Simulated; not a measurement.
A crystal relaxed with r2SCAN+rVV10 in a PAW code has space group R-3m:H (No. 166) and a = 3.980 Å, c = 37.644 Å.

```
atom  site       x       y       z
  Xx    3a  0.0000  0.0000  0.0000
  Xx    3b  0.6667  0.3333  0.8333
  Br    6c  0.3333  0.6667  0.8750
  Br    6c  0.6667  0.3333  0.9584
```

The r2SCAN gap is indirect, 3.498 eV (k = (0.083, 0.172, 0.172) to Γ), below the direct gap of 3.501 eV at Γ. Least and direct gap differ so little that the kind isn't settled. HSE06 gives an indirect gap of 4.06 eV, from k = (0.083, 0.172, 0.172) to Γ; the least direct gap is 4.07 eV at Γ. Least and direct gap differ so little that the kind isn't settled. Meshes: r2SCAN 8×8×8, HSE06 4×4×4.

Question: Which element is Xx?
A. Mg
B. Hg
C. Zn
D. Cd

Answer: D. Xx is Cd: a 6-atom cell of CdBr2 (R-3m) from a materials database. Around Cd lie 6 Br at 2.78 Å; around Br lie 3 Cd at 2.78 Å.

No spin polarisation and no zero-point or thermal motion.

Spin-orbit coupling is left out.

Where an edge lies off the special points, it is a point of the mesh or the k point where a search put PBE's edge or least direct gap, reused for the other functionals, whose own edges may lie a little apart.

Coordinates of k points refer to the reciprocal vectors of the primitive cell of the runs.

Timing: 7 timed runs behind this (inputs of 6 atoms) took 6.6 s to 2.5 min of wall time each (median 19 s), on 4 threads of Arm Neoverse V1. Among them: PBE band structure, 10 s; r2SCAN single point, 19 s; r2SCAN+rVV10 relaxation, 52 s; HSE06 single point, 2.5 min. This isn't a like-for-like benchmark. The hosts were shared, and the program was a development build.
